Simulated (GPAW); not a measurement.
BP:

```
P B
1.0
     0.00000    2.26900    2.26900
     2.26900    0.00000    2.26900
     2.26900    2.26900    0.00000
P B
1 1
Direct
  0.75000 0.75000 0.75000
  0.00000 0.00000 0.00000
```

| Quantity | Value |
| --- | --- |
| Program | GPAW 26.7.0 |
| Task | relaxation of cell and atoms |
| Functional | BLYP |
| Potentials or basis | PAW data sets generated in the run's folder for this functional |
| Cutoff | 800 eV |
| Basis | pw |
| k mesh | 10 × 10 × 10 |
| Occupations | fermi-dirac, width 0.05 eV |
| Spin | no spin polarisation |

At the start: pressure 6.2 GPa; volume 11.68 Å³/atom.

Question: How do energy, volume and symmetry change on relaxing?

Answer: Over 12 steps the energy falls by 9.1 meV/atom and the volume is 12.15 Å³/atom (+4.0 %); space group F-43m (No. 216, to 0.05 Å).

The path:
| step | energy change (eV) | largest force (eV/Å) | pressure (GPa) | volume (Å³) |
| --- | --- | --- | --- | --- |
| 1 | 0.0000 | 0.0000 | 6.21 | 23.36 |
| 2 | -0.0057 | 0.0000 | 5.05 | 23.52 |
| 3 | -0.0135 | 0.0000 | 3.02 | 23.81 |
| 4 | -0.0180 | 0.0000 | 0.57 | 24.19 |
| 5 | -0.0167 | 0.0000 | -1.83 | 24.59 |
| 6 | -0.0168 | 0.0000 | -1.75 | 24.58 |
| 7 | -0.0171 | 0.0000 | -1.60 | 24.55 |
| 8 | -0.0174 | 0.0000 | -1.39 | 24.52 |
| 9 | -0.0177 | 0.0000 | -1.12 | 24.47 |
| 10 | -0.0180 | 0.0000 | -0.80 | 24.42 |
| 11 | -0.0182 | 0.0000 | -0.44 | 24.36 |
| 12 | -0.0182 | 0.0000 | -0.06 | 24.29 |

Final structure:
```xyz
2
Lattice="0.0000 2.2987 2.2987 2.2987 0.0000 2.2987 2.2987 2.2987 0.0000" Properties=species:S:1:pos:R:3 pbc="T T T"
P     3.4481    3.4481    3.4481
B     0.0000    0.0000    0.0000
```

Caveat: the real-space grid changes only in steps as the cell moves.

Run time: the BLYP cell relaxation behind this (2 atoms in its input) took 2.3 min of wall time on one thread of Arm Neoverse V1. The host was shared with other jobs.
